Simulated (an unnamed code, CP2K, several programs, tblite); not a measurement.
Energy against volume for a 5-atom cell of SrCd2P2 (P-3m1) from a materials database, at fixed shape and fractional coordinates, computed by several methods (PBE and r2SCAN, where shown, with plane waves in the unnamed code); the cell shown is that of r2SCAN. With free coordinates or axes held, a curve is too stiff, and on another method's shape its minimum isn't the method's own volume. The symmetry is P-3m1 (No. 164, trigonal); a = 4.356 Å, c = 7.300 Å in the conventional setting, 23.99 Å³ an atom. Around Sr lie 6 P at 3.13 Å; around Cd lie 4 P at 2.64–2.78 Å; around P lie 4 Cd at 2.64–2.78 Å and 3 Sr at 3.13 Å. No spin polarisation and no zero-point or thermal motion. Energies count from each curve's lowest point; fits are third-order Birch-Murnaghan.

```cif
data_structure
_symmetry_space_group_name_H-M 'P 1'
_symmetry_Int_Tables_number 1
_cell_length_a 4.3563
_cell_length_b 4.3563
_cell_length_c 7.3000
_cell_angle_alpha 90.000
_cell_angle_beta 90.000
_cell_angle_gamma 120.000
_cell_volume 119.97
loop_
_atom_site_label
_atom_site_type_symbol
_atom_site_fract_x
_atom_site_fract_y
_atom_site_fract_z
_atom_site_occupancy
Sr1 Sr 0.00000 0.00000 0.00000 1
Cd1 Cd 0.33333 0.66667 0.63484 1
Cd2 Cd 0.66667 0.33333 0.36516 1
P1 P 0.66667 0.33333 0.74559 1
P2 P 0.33333 0.66667 0.25441 1
```

PBE/DZVP (CP2K), on the shape of the cell shown:

| V (Å³/atom) | E (meV/atom) |
| --- | --- |
| 21.115 | 115.32 |
| 22.555 | 33.87 |
| 23.995 | 0.00 |
| 25.434 | 0.58 |
| 26.874 | 25.95 |

V₀ = 24.67 Å³ an atom and B₀ = 56 GPa.

PBE/SZV (CP2K), on the shape of the cell shown:
```tsv
V (Å³/atom)	E (meV/atom)
21.115	304.43
22.555	147.71
23.995	55.38
25.434	10.37
26.874	0.00
```
The lowest point is an end point, so the minimum isn't bracketed.

GFN2-xTB (tblite), on the shape of the cell shown, as a cluster of 90 atoms at the zone centre:
```tsv
V (Å³/atom)	E (meV/atom)
21.115	123.63
22.555	56.58
23.995	20.30
25.434	5.54
26.874	0.00
```
The lowest point is an end point, so the minimum isn't bracketed.

Task: PBE, on the shape of its own relaxed cell, gives

| V (Å³/atom) | E (meV/atom) |
| --- | --- |
| 22.857 | 17.42 |
| 23.586 | 4.12 |
| 24.315 | 0.00 |
| 25.045 | 3.65 |
| 25.774 | 13.91 |

What equilibrium volume and bulk modulus follow?

Result: V₀ = 24.32 Å³ an atom and B₀ = 57 GPa.

light PBE (260 eV, its own mesh), on the shape of the cell shown:
```
V (Å³/atom)  E (meV/atom)
     22.075         47.36
     23.035         15.60
     23.995          0.00
     24.954          4.42
     25.914         10.99
     26.874         34.11
```
The points scatter about a smooth fit, as a low cutoff and a light mesh can make them, so no fit is quoted.

Wall-clock times, where recorded: PBE single point in the unnamed code (11 runs, 5 atoms), 0.96 to 3.3 s each on 2 threads. They ran on Arm Neoverse V1. The times give a sense of scale. The hosts were shared, and the unnamed code was a development build.
